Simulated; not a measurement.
## Se in place of S: SnS and SnSe

Theory: DFT PBE+D3(BJ), scalar-relativistic, plane waves, PAW. All cells share a 420 eV cutoff and Γ-centred k meshes spaced at most about 0.3 Å⁻¹ (2π included). No spin polarisation.

Formation energies are uncorrected and refer to the elements' standard structures at the same level. The references include grey tin.

SnS in the rock salt type (Fm-3m (No. 225); COD) has a = 5.768 Å, 23.99 Å³/atom, shortest distance 2.88 Å (Sn–S), formation energy -0.508 eV/atom, a gap of 0.66 eV on its mesh:

```cif
data_structure
_symmetry_space_group_name_H-M 'Fm-3m'
_symmetry_Int_Tables_number 225
_cell_length_a 5.7683
_cell_length_b 5.7683
_cell_length_c 5.7683
_cell_angle_alpha 90.000
_cell_angle_beta 90.000
_cell_angle_gamma 90.000
_cell_volume 191.93
loop_
_atom_site_label
_atom_site_type_symbol
_atom_site_symmetry_multiplicity
_atom_site_Wyckoff_symbol
_atom_site_fract_x
_atom_site_fract_y
_atom_site_fract_z
_atom_site_occupancy
Sn1 Sn 4 b 0.50000 0.00000 0.00000 1
S1 S 4 a 0.00000 0.00000 0.00000 1
```

Problem. The element Se takes the place of S, and the cell is relaxed in the same type. What changes?

Solution. SnSe (COD) has a = 5.973 Å, 26.64 Å³/atom, shortest distance 2.99 Å (Sn–Se), formation energy -0.483 eV/atom, a gap of 0.69 eV on its mesh. The volume per atom changes by +11.1 % and the formation energy by +0.025 eV/atom (from unrounded values). The gap widens by 0.03 eV. The covalent radius goes from 1.05 Å (S) to 1.20 Å (Se), a change of +0.15 Å, and the nearest contact of that site goes from 2.88 Å (S–Sn) to 2.99 Å (Se–Sn); the electronegativity goes from 2.58 to 2.55. The lowest form of SnS computed here is another, GeS type, Pnma (Materials Project, matches COD), 42 meV/atom lower. The lowest form of SnSe computed here is another, Pnma (COD), 3 meV/atom lower. So small a margin is within the noise.

```cif
data_structure
_symmetry_space_group_name_H-M 'P 1'
_symmetry_Int_Tables_number 1
_cell_length_a 4.2238
_cell_length_b 4.2238
_cell_length_c 4.2238
_cell_angle_alpha 60.000
_cell_angle_beta 60.000
_cell_angle_gamma 60.000
_cell_volume 53.29
loop_
_atom_site_label
_atom_site_type_symbol
_atom_site_fract_x
_atom_site_fract_y
_atom_site_fract_z
_atom_site_occupancy
Sn1 Sn 0.00000 0.00000 0.00000 1
Se1 Se 0.50000 0.50000 0.50000 1
```

Kohn–Sham gaps at this level usually fall short of measured ones. A cell with a lower form of its own composition isn't stable at this level. Some candidate types were left out of the draw beforehand, so a known form may be missing.

Replacing S with Se expands the rock salt lattice mainly because the Se valence shell is larger. The contact grows by less than the covalent radii suggest, as is plausible for a partly ionic, six-coordinate lattice. With nearly equal electronegativities, the slightly weaker formation energy probably reflects poorer overlap in the longer bonds rather than a change in ionicity.

The preference for the Pnma form, clear in SnS at 42 meV/atom, all but vanishes in SnSe. One possible reason is a less active Sn 5s lone pair: Se 4p lies further above Sn 5s than S 3p does, which weakens the mixing that drives the distortion. The dispersion term, which may shift the balance between the two forms differently for the more polarisable Se, is another. SnSe is known to adopt Pnma under ambient conditions, a preference this calculation doesn't resolve.

The slight gap widening runs against the usual sulfide-to-selenide trend. In cubic tin chalcogenides the band edges lie at or near L, where sampling and spin-orbit coupling matter, so the order of the fundamental gaps remains open.
